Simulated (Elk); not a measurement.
Files that Elk wrote for Ce, in atomic units. Method: Elk 11.2.3 with local patches, DFT, PBE, all-electron APW+lo, Dirac cores, scalar-relativistic bands.

```xyz
2
Lattice="3.1635 0.0000 0.0000 -1.5818 2.7397 0.0000 0.0000 0.0000 5.8662" Properties=species:S:1:pos:R:3 pbc="T T T"
Ce    0.0000    1.8265    1.4665
Ce    1.5818    0.9132    4.3996
```

The cell is the one relaxed in the Materials Project (mp-20736), not relaxed further here; entries there can be hypothetical.

The runs use a Γ-centred 12×12×6 k mesh, Fermi–Dirac smearing of 0.0544 eV, R·Kmax = 8 on the mean sphere radius, lmax = 10, no spin polarisation; no run of a second program bears this one out, and levels, gaps and moments can depend on Elk's basis and start.

Semilocal functionals without a Hubbard term describe localised f shells poorly; where the shell is localised, the real material differs.

EFG.OUT

```
(electric field gradient tensor is in Cartesian coordinates)
Species :    1 (Ce), atom :    1
 EFG tensor :
 -0.5935402662     -0.1990878302E-12 -0.9076345186E-16
 -0.1990878302E-12 -0.5935402662     -0.2167541655E-16
 -0.9076345186E-16 -0.2167541655E-16   1.187080532    
 trace :   0.5329070518E-14
 eigenvalues :
 -0.5935402662     -0.5935402662       1.187080532    
Species :    1 (Ce), atom :    2
 EFG tensor :
 -0.5935402662     -0.1926714047E-12 -0.9531757400E-16
 -0.1926714047E-12 -0.5935402662     -0.1089717368E-16
 -0.9531757400E-16 -0.1089717368E-16   1.187080532    
 trace :   0.1287858709E-13
 eigenvalues :
 -0.5935402662     -0.5935402662       1.187080532
```

LINENGY.OUT

```
Species : 1 (Ce), atom : 1
 APW functions :
  l = 0, energy derivative = 0 :   0.1500000000    
  l = 1, energy derivative = 0 :   0.1500000000    
  l = 2, energy derivative = 0 :   0.1500000000    
  l = 3, energy derivative = 0 :   0.1500000000    
  l = 4, energy derivative = 0 :   0.1500000000    
  l = 5, energy derivative = 0 :   0.1500000000    
  l = 6, energy derivative = 0 :   0.1500000000    
  l = 7, energy derivative = 0 :   0.1500000000    
  l = 8, energy derivative = 0 :   0.1500000000    
  l = 9, energy derivative = 0 :   0.1500000000    
  l = 10, energy derivative = 0 :   0.1500000000    
 local-orbital functions :
  l.o. = 1, l = 0, energy derivative = 0 :   0.1500000000    
  l.o. = 1, l = 0, energy derivative = 1 :   0.1500000000    
  l.o. = 2, l = 1, energy derivative = 0 :   0.1500000000    
  l.o. = 2, l = 1, energy derivative = 1 :   0.1500000000    
  l.o. = 3, l = 2, energy derivative = 0 :   0.1500000000    
  l.o. = 3, l = 2, energy derivative = 1 :   0.1500000000    
  l.o. = 4, l = 3, energy derivative = 0 :   0.1500000000    
  l.o. = 4, l = 3, energy derivative = 1 :   0.1500000000    
  l.o. = 5, l = 0, energy derivative = 0 :   0.1500000000    
  l.o. = 5, l = 0, energy derivative = 0 :  -0.8075108384    
  l.o. = 6, l = 1, energy derivative = 0 :   0.1500000000    
  l.o. = 6, l = 1, energy derivative = 0 :  -0.1458974989    
  l.o. = 7, l = 3, energy derivative = 0 :   0.1500000000    
  l.o. = 7, l = 3, energy derivative = 1 :   0.1500000000    
  l.o. = 7, l = 3, energy derivative = 2 :   0.1500000000    
Species : 1 (Ce), atom : 2
 APW functions :
  l = 0, energy derivative = 0 :   0.1500000000    
  l = 1, energy derivative = 0 :   0.1500000000    
  l = 2, energy derivative = 0 :   0.1500000000    
  l = 3, energy derivative = 0 :   0.1500000000    
  l = 4, energy derivative = 0 :   0.1500000000    
  l = 5, energy derivative = 0 :   0.1500000000    
  l = 6, energy derivative = 0 :   0.1500000000    
  l = 7, energy derivative = 0 :   0.1500000000    
  l = 8, energy derivative = 0 :   0.1500000000    
  l = 9, energy derivative = 0 :   0.1500000000    
  l = 10, energy derivative = 0 :   0.1500000000    
 local-orbital functions :
  l.o. = 1, l = 0, energy derivative = 0 :   0.1500000000    
  l.o. = 1, l = 0, energy derivative = 1 :   0.1500000000    
  l.o. = 2, l = 1, energy derivative = 0 :   0.1500000000    
  l.o. = 2, l = 1, energy derivative = 1 :   0.1500000000    
  l.o. = 3, l = 2, energy derivative = 0 :   0.1500000000    
  l.o. = 3, l = 2, energy derivative = 1 :   0.1500000000    
  l.o. = 4, l = 3, energy derivative = 0 :   0.1500000000    
  l.o. = 4, l = 3, energy derivative = 1 :   0.1500000000    
  l.o. = 5, l = 0, energy derivative = 0 :   0.1500000000    
  l.o. = 5, l = 0, energy derivative = 0 :  -0.8075108384    
  l.o. = 6, l = 1, energy derivative = 0 :   0.1500000000    
  l.o. = 6, l = 1, energy derivative = 0 :  -0.1458974989    
  l.o. = 7, l = 3, energy derivative = 0 :   0.1500000000    
  l.o. = 7, l = 3, energy derivative = 1 :   0.1500000000    
  l.o. = 7, l = 3, energy derivative = 2 :   0.1500000000
```

EVALCORE.OUT

```
Species :    1 (Ce), atom :    1
 n =  1, l =  0, k =  1 :   -1477.996048    
 n =  2, l =  0, k =  1 :   -235.9941219    
 n =  2, l =  1, k =  1 :   -222.7634091    
 n =  2, l =  1, k =  2 :   -206.3507715    
 n =  3, l =  0, k =  1 :   -50.30440510    
 n =  3, l =  1, k =  1 :   -44.70445289    
 n =  3, l =  1, k =  2 :   -41.47910108    
 n =  3, l =  2, k =  2 :   -31.69368512    
 n =  3, l =  2, k =  3 :   -31.00117268    
 n =  4, l =  0, k =  1 :   -9.650882160    
 n =  4, l =  1, k =  1 :   -7.570697955    
 n =  4, l =  1, k =  2 :   -6.877230454    
 n =  4, l =  2, k =  2 :   -3.462688008    
 n =  4, l =  2, k =  3 :   -3.341039019    
Species :    1 (Ce), atom :    2
 n =  1, l =  0, k =  1 :   -1477.996048    
 n =  2, l =  0, k =  1 :   -235.9941219    
 n =  2, l =  1, k =  1 :   -222.7634091    
 n =  2, l =  1, k =  2 :   -206.3507715    
 n =  3, l =  0, k =  1 :   -50.30440510    
 n =  3, l =  1, k =  1 :   -44.70445289    
 n =  3, l =  1, k =  2 :   -41.47910108    
 n =  3, l =  2, k =  2 :   -31.69368512    
 n =  3, l =  2, k =  3 :   -31.00117268    
 n =  4, l =  0, k =  1 :   -9.650882160    
 n =  4, l =  1, k =  1 :   -7.570697955    
 n =  4, l =  1, k =  2 :   -6.877230454    
 n =  4, l =  2, k =  2 :   -3.462688008    
 n =  4, l =  2, k =  3 :   -3.341039019
```

Question: Convert the first atom's largest eigenvalue in EFG.OUT to Vzz in SI units.

Answer: Elk prints second derivatives of an electron's potential energy, so Vzz = −(1.1871) × 9.7174×10²¹ V/m² = -11.54×10²¹ V/m².

Question: The reference level, the Fermi level, lies at 0.43952 Ha. How far below it, in eV, is the 4p3/2 level of the first atom?

Answer: 199.10 eV.

Cost: the Elk run behind this (2 atoms in its input) took 67 s of wall time on one thread (processor not recorded).
